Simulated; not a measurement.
Take a crystal in which Rh has been replaced by Co on all its sites, with the cell rescaled by a rough guess (in some cases also distorted within its space group) and nothing relaxed:

```cif
data_structure
_symmetry_space_group_name_H-M 'P 1'
_symmetry_Int_Tables_number 1
_cell_length_a 4.1439
_cell_length_b 4.1439
_cell_length_c 4.1439
_cell_angle_alpha 127.872
_cell_angle_beta 127.872
_cell_angle_gamma 76.832
_cell_volume 43.05
loop_
_atom_site_label
_atom_site_type_symbol
_atom_site_fract_x
_atom_site_fract_y
_atom_site_fract_z
_atom_site_occupancy
Si1 Si 0.00000 0.00000 0.00000 1
Co1 Co 0.75000 0.25000 0.50000 1
Co2 Co 0.25000 0.75000 0.50000 1
Co3 Co 0.50000 0.50000 0.00000 1
```

Method: DFT PBEsol, scalar-relativistic, plane waves, PAW.

Settings: cutoff 420 eV, Γ-centred mesh 16×16×16 on the computed 4-atom cell, Gaussian smearing of 0.10 eV; collinear spin from starting moments 0 0.88 0.88 1.58 μB.

(1) Will this cell want to expand or contract, and how hard?

(2) Is it a metal on this mesh?

(3) What is its energy against the elements in their standard states?

(4) What moments result?

## Answers

(1) The pressure is -10.3 GPa (positive in compression), so the cell would contract.

(2) Yes, a band crosses the Fermi level.

(3) -0.326 eV/atom at this unrelaxed geometry, with the elements in the same functional.

(4) Si1 -0.04, Co2 0.79, Co3 0.79, Co4 1.43 μB.

Run times: 3 timed runs behind this (inputs of 2 to 4 atoms) took 0.85 to 52 s of wall time each, on one thread (processor not recorded). For example: PBEsol single point, 52 s. Launch command of the longest: `dft run input.yaml --threads 1 --pin off --max-ram 1331MiB --backend cpu --events-out ev --progress --plain --runs-dir out`. The program was a development build.
